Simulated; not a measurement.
# GaAs: the cost of one run

Computed with an electronic-structure code (DFT PBE, scalar-relativistic, plane waves, PAW, unless a step's input says otherwise).

2 further runs of the same task are left out: 1 that didn't finish, 1 set aside as unsound or not needed.

### 1 The structure to begin with

It takes space group F-43m (No. 216, cubic). The conventional cell has a = 5.745 Å, b = 5.745 Å, c = 5.745 Å, α = 90.00°, β = 90.00°, γ = 90.00°. Ga (site symmetry -43m) has 4 As at 2.49 Å as nearest neighbours. As (site symmetry -43m) is surrounded by 4 Ga at 2.49 Å.

As a file:

```
CELL_PARAMETERS angstrom
0.00000 2.87269 2.87269
2.87269 0.00000 2.87269
2.87269 2.87269 0.00000
ATOMIC_POSITIONS crystal
Ga 0.00000 0.00000 0.00000
As 0.75000 0.75000 0.75000
```

This cell was relaxed beforehand with the same method: volume 23.71 Å³/atom, gap on the mesh 0.16 eV.

### 2 The reference cell

Reference values: F = -8639.8596 eV; pressure -0.01 GPa; largest force 0.000 eV/Å; gap on the mesh 0.16 eV. It was computed beforehand with the settings of the runs below.

### 3 The scan: one atom moved over a plane

Atom 2 (As) is moved by p along (1.000, 0.000, 0.000) and q along (0.000, 1.000, 0.000) (Å), all else fixed; its images in the other cells move with it. Points alike by symmetry are run once.

### 4 p = -0.200, q = -0.200

File input.yaml:

```yaml
crystal:
  lattice:
    - [0.0, 2.8726922674, 2.8726922674]
    - [2.8726922674, 0.0, 2.8726922674]
    - [2.8726922674, 2.8726922674, 0.0]
  atoms:
    - { symbol: Ga, position: [0.0, 0.0, 0.0] }
    - { symbol: As, position: [0.75, 0.75, 0.6803788985] }
basis:
  ecutwfc: 420
kpoints:
  mp_grid: { grid: [10, 10, 10] }
hamiltonian:
  xc: pbe
scf:
  occupations: { method: gaussian, width: 0.03 }
output:
  forces: true
  stress: true
  eigenvalues: true
```

Launch:

```sh
> dft run input.yaml --threads 2 --pin off --max-ram 5120MiB --backend cpu --events-out ev --progress --plain --runs-dir out
```

Q: Estimate wall time and peak memory on 2 threads of Intel Xeon at 2.50GHz (Skylake/Cascade Lake), shared host.

About 16 s, with a peak of 0.56 GiB.
